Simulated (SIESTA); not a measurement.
## TiAs: equation of state with PBEsol

The system is TiAs.

```
As Ti
1.0
     3.68019    0.00000    0.00000
    -1.84009    3.18714    0.00000
     0.00000    0.00000    6.02367
As Ti
2 2
Direct
  0.33333 0.66667 0.25000
  0.66667 0.33333 0.75000
  0.00000 0.00000 0.00000
  0.00000 0.00000 0.50000
```

The cell is a database's computed one.

```json
{
  "Program": "SIESTA 5.4.2",
  "Task": "equation of state",
  "Functional": "PBEsol",
  "Potentials or basis": "PseudoDojo 0.4 standard (PBEsol files)",
  "Basis": "DZP (energy shift 0.003 Ry; two zetas on semicore shells)",
  "Grid cutoff": "800 Ry",
  "Energy shift": "0.003 Ry",
  "k mesh": "8 × 8 × 5",
  "Occupations": "fermi-dirac, width 0.05 eV",
  "Spin": "no spin polarisation"
}
```

```yaml
Equilibrium_volume: 17.40 Å³/atom
Bulk_modulus_at_fixed_shape_and_positions: 129 GPa
Pressure_derivative_of_the_bulk_modulus: "4.9 (rough: it moves with the points fitted)"
```

Energy against volume, from the lowest point:
| volume (Å³/atom) | energy (meV/atom) |
| --- | --- |
| 16.603 | 16.20 |
| 16.957 | 4.76 |
| 17.310 | 0.00 |
| 17.663 | 1.44 |
| 18.017 | 7.96 |
| 18.370 | 19.19 |
| 18.723 | 34.74 |

All runs of the series together: 13 min on 1 thread of Arm Neoverse V2 (shared host).

Caveat: the cell was scaled at fixed shape and fractional positions, which overstates the stiffness of a crystal with free parameters, most of all of layers and chains; the basis of atomic orbitals isn't converged, which shifts pressures, moduli and gaps.
